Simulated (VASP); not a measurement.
# AlGaN2 (P3m1) in VASP: density of states with PBE

Aim: the density of states of AlGaN2 with PBE.

Everything below comes from runs of VASP 6.6.1. Logs are shortened: lines on timing, memory, paths and dates and some standing lists are left out, and cuts for length are marked.

**1. Starting point**

Symmetry: P3m1, No. 156, trigonal system. Conventional cell: a = 3.172 Å, b = 3.172 Å, c = 5.143 Å, α = 90.00°, β = 90.00°, γ = 120.00°. Around Al (site symmetry 3m) lie 4 N at 1.91 to 1.92 Å. Ga (site symmetry 3m) is surrounded by 4 N at 1.95 to 1.98 Å. N (site symmetry 3m) has 3 Al at 1.92 Å and 1 Ga at 1.98 Å as nearest neighbours. N (site symmetry 3m) is surrounded by 1 Al at 1.91 Å and 3 Ga at 1.95 Å.

The cell comes from a database or a generator and needn't be the stable form of this composition.

**2. Density of states, PBE**

File POSCAR:

```
AlGaN2
1.0
    3.1722422934      0.0000000000      0.0000000000
   -1.5861211466      2.7472424130      0.0000000000
    0.0000000000      0.0000000000      5.1426924326
Al Ga N
1 1 2
Direct
    0.0000000000      0.0000000000      0.9992981796
    0.6666666667      0.3333333333      0.4972742220
    0.6666666667      0.3333333333      0.1116605999
    0.0000000000      0.0000000000      0.6281670085
```

File INCAR.step1:

```
PREC = Accurate
ENCUT = 520
EDIFF = 1E-7
ISMEAR = 0
SIGMA = 0.02
LREAL = False
LASPH = True
NELM = 100
ALGO = Fast
ISIF = 2
LWAVE = False
LCHARG = True
GGA = PE
NBANDS = 21
```

File KPOINTS.step1:

```
Automatic mesh
0
Gamma
  9 9 6
```

File INCAR.step2:

```
PREC = Accurate
ENCUT = 520
EDIFF = 1E-7
ISMEAR = -5
SIGMA = 0.02
LREAL = False
LASPH = True
NELM = 100
ALGO = Fast
ISIF = 2
LWAVE = False
LCHARG = False
GGA = PE
LORBIT = 10
NEDOS = 1001
ICHARG = 11
```

File KPOINTS.step2:

```
Automatic mesh
0
Gamma
  14 14 9
```

Potentials or basis: VASP PAW PBE potentials, release 64 (Al, Ga_d, N).

The run is started by

```sh
cat potpaw_PBE.64/Al/POTCAR potpaw_PBE.64/Ga_d/POTCAR potpaw_PBE.64/N/POTCAR > POTCAR
cp INCAR.step1 INCAR
cp KPOINTS.step1 KPOINTS
mpirun -np 1 vasp_std > vasp.out
cp INCAR.step2 INCAR
cp KPOINTS.step2 KPOINTS
mpirun -np 1 vasp_std > vasp.out
```

OUTCAR:

```text
PREC = Accurate
   ENCUT = 520
   EDIFF = 1E-7
   ISMEAR = -5
   LREAL = False
   LASPH = True
   NELM = 100
   ISIF = 2
   GGA = PE
   LORBIT = 10
   ICHARG = 11

 ion  position               nearest neighbor table
   1  0.000  0.000  0.999-   4 1.91   3 1.92   3 1.92   3 1.92
   2  0.667  0.333  0.497-   4 1.95   4 1.95   4 1.95   3 1.98
   3  0.667  0.333  0.112-   1 1.92   1 1.92   1 1.92   2 1.98
   4  0.000  0.000  0.628-   1 1.91   2 1.95   2 1.95   2 1.95

  LATTYP: Found a hexagonal cell.
 ALAT       =     3.1722422934
 C/A-ratio  =     1.6211537320

  Lattice vectors:

 A1 = (   3.1722422934,   0.0000000000,   0.0000000000)
 A2 = (  -1.5861211466,   2.7472424130,   0.0000000000)
 A3 = (   0.0000000000,   0.0000000000,   5.1426924326)

Analysis of symmetry for initial positions (statically):
=====================================================================
 Subroutine PRICEL returns:
 Original cell was already a primitive cell.

 Routine SETGRP: Setting up the symmetry group for a
 hexagonal supercell.

 Subroutine GETGRP returns: Found  6 space group operations
 (whereof  6 operations were pure point group operations)
 out of a pool of 24 trial point group operations.

The static configuration has the point symmetry C_3v.

Analysis of symmetry for dynamics (positions and initial velocities):
=====================================================================
 Subroutine PRICEL returns:
 Original cell was already a primitive cell.

 Routine SETGRP: Setting up the symmetry group for a
 hexagonal supercell.

 Subroutine GETGRP returns: Found  6 space group operations
 (whereof  6 operations were pure point group operations)
 out of a pool of 24 trial point group operations.

The dynamic configuration has the point symmetry C_3v.

 Subroutine INISYM returns: Found  6 space group operations
 (whereof  6 operations are pure point group operations),
 and found     1 'primitive' translations

----------------------------------------------------------------------------------------

                                     Primitive cell

  volume of cell :      44.8181

  direct lattice vectors                    reciprocal lattice vectors
     3.172242293  0.000000000  0.000000000     0.315234433  0.182000685  0.000000000
    -1.586121147  2.747242413  0.000000000     0.000000000  0.364001369  0.000000000
     0.000000000  0.000000000  5.142692433     0.000000000  0.000000000  0.194450672

  length of vectors
     3.172242293  3.172242293  5.142692433     0.364001369  0.364001369  0.194450672

  position of ions in fractional coordinates (direct lattice)
     0.000000000  0.000000000  0.999298180
     0.666666667  0.333333333  0.497274222
     0.666666667  0.333333333  0.111660600
     0.000000000  0.000000000  0.628167009

  ion indices of the primitive-cell ions
   primitive index   ion index
                 1           1
                 2           2
                 3           3
                 4           4

----------------------------------------------------------------------------------------

 KPOINTS: Automatic mesh

Automatic generation of k-mesh.
 Grid dimensions read from file:
 generate k-points for:   14   14    9

 Generating k-lattice:

  Cartesian coordinates                     Fractional coordinates (reciprocal lattice)
     0.022516745  0.013000049  0.000000000     0.071428571  0.000000000  0.000000000
     0.000000000  0.026000098  0.000000000     0.000000000  0.071428571  0.000000000
     0.000000000  0.000000000  0.021605630     0.000000000  0.000000000  0.111111111

  Length of vectors
     0.026000098  0.026000098  0.021605630

  Shift w.r.t. Gamma in fractional coordinates (k-lattice)
     0.000000000  0.000000000  0.000000000

 TETIRR: Found   2581 inequivalent tetrahedra from    10584

 Subroutine IBZKPT returns following result:
 ===========================================

 Found    184 irreducible k-points:

 Following reciprocal coordinates:
            Coordinates               Weight
  0.000000  0.000000  0.000000      1.000000
  0.071429  0.000000  0.000000      6.000000
  0.142857  0.000000  0.000000      6.000000
  0.214286  0.000000  0.000000      6.000000
  0.285714  0.000000  0.000000      6.000000
  0.357143  0.000000  0.000000      6.000000
[... 16 lines left out ...]
  0.285714  0.285714  0.000000      6.000000
  0.357143  0.285714  0.000000      6.000000
 [... further k-points ...]
   k-points           NKPTS =    184   k-points in BZ     NKDIM =    184   number of bands    NBANDS=     17
   number of dos      NEDOS =   1001   number of ions     NIONS =      4
   total plane-waves  NPLWV =  23040
   dimension x,y,z NGX =    24 NGY =   24 NGZ =   40
   dimension x,y,z NGXF=    48 NGYF=   48 NGZF=   80
   ions per type =               1   1   2
   NGX,Y,Z   is equivalent  to a cutoff of  12.58, 12.58, 12.93 a.u.
   NGXF,Y,Z  is equivalent  to a cutoff of  25.16, 25.16, 25.86 a.u.
 SYSTEM =  unknown system
   PREC   = accura    normal or accurate (medium, high low for compatibility)
   ISTART =      0    job   : 0-new  1-cont  2-samecut
   ICHARG =     11    charge: 1-file 2-atom 10-const
   ISPIN  =      1    spin polarized calculation?
   LNONCOLLINEAR =      F non collinear calculations
   LSORBIT =      F    spin-orbit coupling
   LASPH  =      T    aspherical Exc in radial PAW
   ENCUT  =  520.0 eV  38.22 Ry    6.18 a.u.   5.90  5.90  9.56*2*pi/ulx,y,z
   NELM   =    100;   NELMIN=  2; NELMDL=  0     # of ELM steps
   EDIFF  = 0.1E-06   stopping-criterion for ELM
   LREAL  =      F    real-space projection
   EDIFFG = 0.1E-05   stopping-criterion for IOM
   NSW    =      0    number of steps for IOM
   IBRION =     -1    ionic relax: 0-MD 1-quasi-New 2-CG
   NFREE  =      0    steps in history (QN), initial steepest desc. (CG)
   ISIF   =      2    stress and relaxation
   ISYM   =      2    0-nonsym 1-usesym 2-fastsym
   POTIM  = 0.5000    time-step for ionic-motion
   TEBEG  =    0.0;   TEEND  =   0.0 temperature during run
   PSTRESS=    0.0 pullay stress
   NELECT =      26.0000    total number of electrons
   NUPDOWN=      -1.0000    fix difference up-down
   EMIN   =  10.00;   EMAX   =-10.00  energy-range for DOS
   EFERMI =   0.00;   METHOD = LEGACY
   ISMEAR =    -5;   SIGMA  =   0.02  broadening in eV -4-tet -1-fermi 0-gaus
   EFERMI_NEDOS =   21; number of points for ismear=-14 and -15
   IALGO  =     68    algorithm
   IMIX   =      4    mixing-type and parameters
     AMIX     =   0.40;   BMIX     =  1.00
     AMIX_MAG =   1.60;   BMIX_MAG =  1.00
  volume/ion in A,a.u.               =      11.20        75.61
  Fermi-wavevector in a.u.,A,eV,Ry     =   1.365363  2.580161 25.364183  1.864215
  Thomas-Fermi vector in A             =   2.491598
   LORBIT       =     10    0 simple, 1 ext, 2 COOP (PROOUT), +10 PAW based schemes
   GGA     = PE    functional components
   LHFCALC =     F    Hartree Fock is set to
   AEXX    =    0.0000 exact exchange contribution
   IVDW    =     0    specifies the selected vdW correction
   LEPSILON=     F    determine dielectric tensor
   LRPA    =     F    only Hartree local field effects (RPA)
 non-spin polarized calculation
 RMM-DIIS sequential band-by-band and
 Fermi weights with tetrahedron method with Bloechl corrections
  energy-cutoff  :      520.00
  volume of cell :       44.82
 maximum number of plane-waves:      1224

 number of electron      26.0000006 magnetization

 Free energy of the ion-electron system (eV)
  ---------------------------------------------------
  ext. energy  EPLUGINS =         0.00000000
  ---------------------------------------------------
  free energy    TOTEN  =       -27.01412800 eV

  energy without entropy =      -27.01412800  energy(sigma->0) =      -27.01412800

 E-fermi :   5.5387     XC(G=0): -11.1911

 val. band max:        5.5132767166   @ k =   0.0000   0.0000   0.0000
 cond. band min:       8.2065798619   @ k =   0.0000   0.0000   0.0000
 fundamental gap:      2.6933031453
 Fermi energy:         5.5387005017

 k-point     1 :       0.0000    0.0000    0.0000
  band No.  band energies     occupation
      1      -9.9641      2.00000
      2      -8.7567      2.00000
      3      -7.6243      2.00000
      4      -7.6243      2.00000
      5      -7.3703      2.00000
      6      -7.3703      2.00000
[... 9 lines left out ...]
     16      15.0838      0.00000
     17      15.8976      0.00000

 k-point     2 :       0.0714    0.0000    0.0000
  band No.  band energies     occupation
      1      -9.9097      2.00000
      2      -8.7400      2.00000
      3      -7.6153      2.00000
      4      -7.6150      2.00000
      5      -7.3778      2.00000
      6      -7.3707      2.00000
[... 9 lines left out ...]
     16      14.8644      0.00000
     17      15.5682      0.00000

 k-point     3 :       0.1429    0.0000    0.0000
  band No.  band energies     occupation
      1      -9.7554      2.00000
      2      -8.6939      2.00000
      3      -7.5894      2.00000
      4      -7.5828      2.00000
      5      -7.3955      2.00000
      6      -7.3709      2.00000
[... 9 lines left out ...]
     16      14.2973      0.00000
     17      14.9119      0.00000

 k-point     4 :       0.2143    0.0000    0.0000
  band No.  band energies     occupation
      1      -9.5316      2.00000
      2      -8.6262      2.00000
      3      -7.5546      2.00000
      4      -7.5215      2.00000
      5      -7.4053      2.00000
      6      -7.3683      2.00000
[... 9 lines left out ...]
     16      13.6985      0.00000
     17      14.3006      0.00000

 k-point     5 :       0.2857    0.0000    0.0000
  band No.  band energies     occupation
      1      -9.2956      2.00000
      2      -8.5377      2.00000
      3      -7.5215      2.00000
      4      -7.4885      2.00000
      5      -7.3590      2.00000
      6      -7.3251      2.00000
[... 9 lines left out ...]
     16      12.9717      0.00000
     17      14.4680      0.00000

 k-point     6 :       0.3571    0.0000    0.0000
  band No.  band energies     occupation
      1      -9.1173      2.00000
      2      -8.4288      2.00000
      3      -7.5001      2.00000
      4      -7.4993      2.00000
      5      -7.3422      2.00000
      6      -7.1263      2.00000
[... 9 lines left out ...]
     16      12.4080      0.00000
     17      14.8241      0.00000
[... 281 lines left out ...]
 k-point    21 :       0.2857    0.2143    0.0000
  band No.  band energies     occupation
      1      -8.9922      2.00000
      2      -8.3038      2.00000
      3      -7.5232      2.00000
      4      -7.4559      2.00000
      5      -7.3806      2.00000
      6      -6.8670      2.00000
[... 9 lines left out ...]
     16      13.1798      0.00000
     17      14.0914      0.00000

 k-point    22 :       0.3571    0.2143    0.0000
  band No.  band energies     occupation
      1      -8.9558      2.00000
      2      -8.2472      2.00000
      3      -7.5220      2.00000
      4      -7.4608      2.00000
      5      -7.3688      2.00000
      6      -6.7201      2.00000
[... 9 lines left out ...]
     16      13.1592      0.00000
     17      14.2926      0.00000

 k-point    23 :       0.2857    0.2857    0.0000
  band No.  band energies     occupation
      1      -8.9495      2.00000
      2      -8.2407      2.00000
      3      -7.5264      2.00000
      4      -7.4442      2.00000
      5      -7.3861      2.00000
      6      -6.7185      2.00000
[... 9 lines left out ...]
     16      13.4964      0.00000
     17      14.1180      0.00000

 k-point    24 :       0.3571    0.2857    0.0000
  band No.  band energies     occupation
      1      -8.9362      2.00000
      2      -8.2180      2.00000
      3      -7.5277      2.00000
      4      -7.4400      2.00000
      5      -7.3876      2.00000
      6      -6.6604      2.00000
[... 9 lines left out ...]
     16      13.6294      0.00000
     17      14.1640      0.00000

 [... further k-points ...]
[... 5 lines left out ...]
  --------------------------------------------------------------------------------------
  -------------------------------------------------------------------------------------
  Total       -0.1526227     -0.1526227     -0.1258082     -0.0000000      0.0000000      0.0000000
  in kB       -5.4560189     -5.4560189     -4.4974419     -0.0000000      0.0000000      0.0000000
  external PRESSURE =      -5.1364932 kB  Pullay stress =       0.0000000 kB

 VOLUME and BASIS-vectors are now :
 -----------------------------------------------------------------------------
  energy-cutoff  :      520.00
  volume of cell :       44.82
      direct lattice vectors                 reciprocal lattice vectors
     3.172242293  0.000000000  0.000000000     0.315234433  0.182000685  0.000000000
    -1.586121147  2.747242413  0.000000000     0.000000000  0.364001369  0.000000000
     0.000000000  0.000000000  5.142692433     0.000000000  0.000000000  0.194450672

 POSITION                                       TOTAL-FORCE (eV/Angst)
 -----------------------------------------------------------------------------------
      0.00000      0.00000      5.13908         0.000000      0.000000     -0.001638
      1.58612      0.91575      2.55733        -0.000000      0.000000      0.004683
      1.58612      0.91575      0.57424         0.000000     -0.000000     -0.013689
      0.00000      0.00000      3.23047         0.000000      0.000000      0.010644
 -----------------------------------------------------------------------------------
    total drift:                               -0.005279      0.003049      0.000096

  FREE ENERGIE OF THE ION-ELECTRON SYSTEM (eV)
  ---------------------------------------------------
  free  energy   TOTEN  =       -27.0141279971 eV

  energy  without entropy=      -27.0141279971  energy(sigma->0) =      -27.01412800

 total charge

# of ion       s       p       d       tot
------------------------------------------
    1        0.365   0.420   0.000   0.784
    2        0.784   0.887  10.176  11.846
    3        1.221   2.577   0.000   3.798
    4        1.224   2.547   0.000   3.771
--------------------------------------------------
tot          3.594   6.430  10.176  20.199
```

Run time: 86 s. Hardware: 1 thread of Intel Xeon 6975P-C (Granite Rapids), shared host; peak memory 0.26 GiB.

Results:

```yaml
Valence_electrons_inside_the_program's_atomic_spheres: Al 0.78; Ga 11.85; N 3.80, 3.77
```

Levels at points of the mesh, in eV from the valence-band top:
```
           k point  band 9  band 10  band 11  band 12  band 13  band 14  band 15  band 16  band 17
(0.00, 0.00, 0.00)   -1.08    -1.08    -0.12     0.00     0.00     2.69     5.37     9.57    10.38
(0.50, 0.00, 0.00)   -4.58    -3.76    -2.39    -2.03    -0.85     5.18     5.77     6.62    10.18
```

States per cell in windows of 0.5 eV (zero at the valence-band top; states under -8 eV left out):
```
from (eV)  total  N4_p  N3_p  Ga2_s  Ga2_p  Al1_p  Ga2_d
     -8.0   0.00  0.00  0.00   0.00   0.00   0.00   0.00
     -7.5   0.00  0.00  0.00   0.00   0.00   0.00   0.00
     -7.0   0.00  0.00  0.00   0.00   0.00   0.00   0.00
     -6.5   0.29  0.06  0.02   0.07   0.01   0.00   0.00
     -6.0   0.82  0.15  0.07   0.20   0.03   0.01   0.01
     -5.5   0.93  0.14  0.13   0.14   0.03   0.02   0.02
     -5.0   0.91  0.09  0.19   0.06   0.03   0.02   0.02
     -4.5   0.53  0.07  0.10   0.03   0.03   0.01   0.01
     -4.0   0.75  0.13  0.14   0.03   0.06   0.02   0.02
     -3.5   0.70  0.13  0.14   0.02   0.05   0.02   0.02
     -3.0   0.99  0.19  0.22   0.02   0.08   0.04   0.02
     -2.5   1.26  0.26  0.31   0.02   0.10   0.05   0.03
     -2.0   1.57  0.34  0.42   0.01   0.11   0.06   0.04
     -1.5   1.99  0.47  0.57   0.01   0.14   0.06   0.07
     -1.0   0.87  0.29  0.19   0.00   0.06   0.02   0.04
     -0.5   0.45  0.19  0.07   0.00   0.03   0.00   0.03
      0.0   0.00  0.00  0.00   0.00   0.00   0.00   0.00
      0.5   0.00  0.00  0.00   0.00   0.00   0.00   0.00
      1.0   0.00  0.00  0.00   0.00   0.00   0.00   0.00
      1.5   0.00  0.00  0.00   0.00   0.00   0.00   0.00
      2.0   0.00  0.00  0.00   0.00   0.00   0.00   0.00
      2.5   0.00  0.00  0.00   0.00   0.00   0.00   0.00
      3.0   0.02  0.00  0.00   0.00   0.00   0.00   0.00
      3.5   0.04  0.00  0.00   0.01   0.00   0.00   0.00
      4.0   0.10  0.01  0.01   0.01   0.00   0.00   0.00
      4.5   0.44  0.03  0.02   0.05   0.02   0.02   0.01
      5.0   0.85  0.06  0.05   0.07   0.06   0.03   0.02
      5.5   0.97  0.06  0.06   0.07   0.08   0.03   0.04
      6.0   0.79  0.06  0.05   0.04   0.07   0.03   0.03
      6.5   0.71  0.07  0.06   0.06   0.04   0.03   0.02
      7.0   0.57  0.07  0.05   0.08   0.03   0.01   0.02
      7.5   1.17  0.15  0.09   0.21   0.07   0.04   0.05
```
